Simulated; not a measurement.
# BP under strains and displacements

Method: DFT PBE, scalar-relativistic, plane waves, PAW.

Cutoff 420 eV; k points 10×10×10 on the computed 2-atom cell (Γ-centred); Gaussian smearing, width 0.02 eV; no spin polarisation.

Reference cell:

```
CELL_PARAMETERS angstrom
0.00000 2.26900 2.26900
2.26900 0.00000 2.26900
2.26900 2.26900 0.00000
ATOMIC_POSITIONS crystal
B 0.00000 0.00000 0.00000
P 0.75000 0.75000 0.75000
```

Each variant moves atoms of this cell by the vectors given, if any (Å), and then applies a symmetric strain (tensor components, Cartesian axes). The reference cell isn't relaxed at this level. Energies are per atom at zero smearing, counted from the lowest variant. Pressure is positive in compression.

1. no strain; moves: P2 (0.081, -0.036, 0.015)
2. strain (xx yy zz yz xz xy, %) -4.68 -4.05 -1.37 -0.18 -1.62 -0.66; moves: B1 (0.009, -0.050, 0.086); P2 (-0.009, 0.050, -0.086)
3. strain (xx yy zz yz xz xy, %) -0.14 -0.14 -3.14 0.00 0.00 0.00
4. strain (xx yy zz yz xz xy, %) -1.17 4.83 4.83 0.00 0.00 0.00
5. strain (xx yy zz yz xz xy, %) 0.71 0.92 0.74 0.50 -0.31 0.03; moves: B1 (0.015, -0.039, 0.091); P2 (-0.015, 0.039, -0.091)
6. strain (xx yy zz yz xz xy, %) 3.52 3.52 3.52 0.00 0.00 0.00

```
result  ΔE (meV/atom) P (GPa) largest force (eV/Å) gap on mesh (eV)
     A          317.1    27.35                  5.13                 0
     B            0.0     7.28                  0.00              0.73
     C           36.0   -13.00                  0.00              1.38
     D           21.3     1.81                  1.64              0.44
     E          186.8     1.34                  4.15                 0
     F           37.8   -10.62                  0.00              0.52
```

(1) Which variant gave which result?

The smearing is narrow for a metal on this mesh.

Answers

(1) A is 2, B is 3, C is 6, D is 1, E is 5, F is 4. The pressure falls as the cell grows: from the smallest volume to the largest the variants are 2, 3, 1, 5, 4, 6.

Time and hardware: 6 timed runs behind this (PBE single point; inputs of 2 atoms) needed 1.1 to 8.8 s of wall time each (median 4.5 s), on one thread (processor not recorded). Launch command: `dft run input.yaml --threads 1 --pin off --max-ram 1331MiB --backend cpu --events-out ev --progress --plain --runs-dir out`. The program was a development build.
